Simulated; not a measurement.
Layered crystal of HfSeS, relaxed:

```yaml
crystal:
  lattice:
    - [3.66117, 0.00000, 0.00000]
    - [-1.83059, 3.17067, 0.00000]
    - [0.00000, 0.00000, 5.93433]
  atoms:
    - { symbol: Hf, position: [0.66667, 0.33333, 0.98715] }
    - { symbol: Se, position: [0.00000, 0.00000, 0.26254] }
    - { symbol: S, position: [0.33333, 0.66667, 0.75030] }
```

The calculation used an electronic-structure code, DFT PBE+D3(BJ), scalar-relativistic, plane waves, PAW. Cutoff 420 eV; k points 12×12×6 on the computed 3-atom cell (Γ-centred); Gaussian smearing, width 0.02 eV; no spin polarisation.

(1) What does it cost to take out one layer and relax it free-standing?

Gaps are read on the k meshes alone.

Spin-orbit coupling is left out, which matters for the bands of heavy elements. An odd mesh misses points on the zone edge, so a gap read on it can be too wide.

Answers

(1) 26.0 meV/Å² (101 meV/atom). The layer's area changes by +0.8 %. The layer is isolated along c and computed on a 9×9×1 mesh.

Timing: of two of the runs behind this (PBE+D3(BJ) cell relaxation; inputs of 3 atoms), the shorter needed 13 s of wall time and the longer 46 s, on 2 to 4 threads of Arm Neoverse V1 (where recorded). Some hosts were shared with other jobs. The program was a development build.
